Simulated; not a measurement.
# Ni3Te2: properties at the relaxed cell

One table from this session's results is given with a row withheld; the runs are named, their logs left out.

Computed with an electronic-structure code (DFT PBE, scalar-relativistic, plane waves, PAW, unless a step's input says otherwise).

1 further run of the same task is left out (set aside as unsound or not needed).

## The system as given

Symmetry: P2_1/m, No. 11, monoclinic system. The conventional cell has a = 6.129 Å, b = 3.818 Å, c = 7.574 Å, α = 90.00°, β = 91.44°, γ = 90.00°. Ni (site symmetry m) has 4 Ni at 2.60 to 2.64 Å and 5 Te at 2.61 to 2.70 Å as nearest neighbours. Ni (site symmetry m) has 4 Te at 2.51 to 2.58 Å and 5 Ni at 2.61 to 2.68 Å as nearest neighbours. Ni (site symmetry m) has 4 Te at 2.55 to 2.63 Å and 7 Ni at 2.60 to 2.73 Å as nearest neighbours. Te (site symmetry m) is surrounded by 7 Ni at 2.56 to 2.70 Å. Te (site symmetry m) is surrounded by 6 Ni at 2.51 to 2.66 Å.

Structure file:

```
Ni Te
1.0
     6.12937    0.00000   -0.01502
     0.00000    3.81848    0.00000
    -0.17210    0.00000    7.57242
Ni Te
6 4
Direct
  0.28838 0.75000 0.63469
  0.71162 0.25000 0.36531
  0.99289 0.75000 0.87595
  0.00711 0.25000 0.12405
  0.00908 0.75000 0.37137
  0.99092 0.25000 0.62863
  0.71260 0.75000 0.61691
  0.28740 0.25000 0.38309
  0.72282 0.75000 0.12047
  0.27718 0.25000 0.87953
```

It is the result of an earlier relaxation at this level (volume 17.72 Å³/atom; gap on the mesh: none (metal)).

The first run:

The input, input.yaml:

```yaml
crystal:
  lattice:
    - [6.1293696334, 0.0, -0.0150213724]
    - [0.0, 3.818478518, 0.0]
    - [-0.1720984522, 0.0, 7.5724240977]
  atoms:
    - { symbol: Ni, position: [0.2883798324, 0.75, 0.6346949337] }
    - { symbol: Ni, position: [0.7116201676, 0.25, 0.3653050663] }
    - { symbol: Ni, position: [0.9928890301, 0.75, 0.8759505087] }
    - { symbol: Ni, position: [0.0071109699, 0.25, 0.1240494913] }
    - { symbol: Ni, position: [0.0090846563, 0.75, 0.3713655928] }
    - { symbol: Ni, position: [0.9909153437, 0.25, 0.6286344072] }
    - { symbol: Te, position: [0.7125981152, 0.75, 0.6169062924] }
    - { symbol: Te, position: [0.2874018848, 0.25, 0.3830937076] }
    - { symbol: Te, position: [0.72282388, 0.75, 0.1204737064] }
    - { symbol: Te, position: [0.27717612, 0.25, 0.8795262936] }
basis:
  ecutwfc: 420
kpoints:
  mp_grid: { grid: [6, 10, 6] }
hamiltonian:
  xc: pbesol
scf:
  occupations: { method: gaussian, width: 0.1 }
output:
  forces: true
  stress: true
  eigenvalues: true
relax:
  adjacent_minimum: "off"
  f_tol: 0.005
  max_steps: 50
  cell: { stress_tol: 0.05 }
```

Started as:

```
$ dft run input.yaml --threads 8 --pin off --max-ram 22528MiB --backend cpu --events-out ev --progress --plain --runs-dir out
```

Among the steps run: The cell under PBEsol; The cell under LDA; Relaxing with PBE+D3(BJ).

One table of the session follows, with a row left open; its other results are not shown here.

It belongs to the step «Relaxed cells side by side». 

| functional | a (Å) | b (Å) | c (Å) | volume (Å³/atom) |
| --- | --- | --- | --- | --- |
| PBE | 6.129 | 3.818 | 7.574 | 17.72 |
| PBEsol | 6.012 | 3.744 | 7.424 | 16.70 |
| LDA | 5.949 | 3.710 | 7.355 | 16.22 |
| PBE+D3(BJ) | ? | ? | ? | ? |

**Question.** Estimate the row for PBE+D3(BJ).

As computed: a (Å): 6.023; b (Å): 3.759; c (Å): 7.448; volume (Å³/atom): 16.85. In the column «a (Å)» it lies between PBEsol (6.012) and PBE (6.129).

Spin polarisation is off in the runs that give these values; a magnetic solution could lie lower.

Wall time of the runs with 10 atoms in the input, where recorded: LDA cell relaxation, 78 s; PBEsol cell relaxation, 89 s; PBE+D3(BJ) cell relaxation, 89 s; PBE cell relaxation, 1.7 min. They ran on 8 threads (processor not recorded). The times give a sense of scale, and aren't a controlled comparison. The program was a development build.
